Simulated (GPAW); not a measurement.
Input of a GPAW 26.7.0 run:

The input run.py:

```python
from ase import Atoms
from ase.eos import EquationOfState
from ase.io import Trajectory
from ase.units import GPa
from gpaw import GPAW, PW

atoms = Atoms(['As', 'B'],
              cell=[[0.0, 2.3885, 2.3885],
                    [2.3885, 0.0, 2.3885],
                    [2.3885, 2.3885, 0.0]],
              scaled_positions=[[0.75, 0.75, 0.75],
                                [0.0, 0.0, 0.0]],
              pbc=True)

traj = Trajectory('eos.traj', 'w')
volumes, energies = [], []
for x in [0.94, 0.96, 0.98, 1.0, 1.02, 1.04, 1.06]:
    a = atoms.copy()
    a.set_cell(atoms.cell * x**(1 / 3), scale_atoms=True)
    calc = GPAW(mode=PW(800),
                xc='MGGA_X_R2SCAN+MGGA_C_R2SCAN',
                kpts={'size': (10, 10, 10), 'gamma': True},
                occupations={'name': 'fermi-dirac', 'width': 0.05},
                nbands=11,
                convergence={'density': 1e-05, 'energy': 1e-05},
                maxiter=150,
                txt=f'eos-{x:.2f}.txt')
    a.calc = calc
    energies.append(a.get_potential_energy(force_consistent=True))
    volumes.append(a.get_volume())
    p = -a.get_stress()[:3].mean() / GPa
    calc.write(f'eos-{x:.2f}.gpw')
    traj.write(a)
    print(f'{x:.2f} {volumes[-1]:10.4f} A^3 {energies[-1]:14.6f} eV {p:9.3f} GPa', flush=True)

v0, e0, B = EquationOfState(volumes, energies, eos='birchmurnaghan').fit()
print(f'V0 = {v0:.4f} A^3, E0 = {e0:.6f} eV, B0 = {B / GPa:.2f} GPa')
```

Potentials or basis: GPAW PAW data sets (gpaw-data 1.2.1), pw.

Command:

```sh
$ OMP_NUM_THREADS=1 python run.py
```

Predict the equilibrium volume.

13.71 Å³/atom (rough: see the caveat).

What does it give for the bulk modulus?

143 GPa (rough).

Energy against volume, from the lowest point:
| volume (Å³/atom) | energy (meV/atom) |
| --- | --- |
| 12.809 | 29.58 |
| 13.081 | 13.81 |
| 13.354 | 4.15 |
| 13.626 | 0.00 |
| 13.899 | 0.87 |
| 14.171 | 6.23 |
| 14.444 | 15.68 |

Caveat: the PAW data sets were made with another functional, which shifts forces and pressure a little.

Timing: the r2SCAN equation of state behind this (2 atoms in its input) took 4.9 min (wall time) on one thread of Arm Neoverse V2. The host was shared with other jobs, which can slow a run.
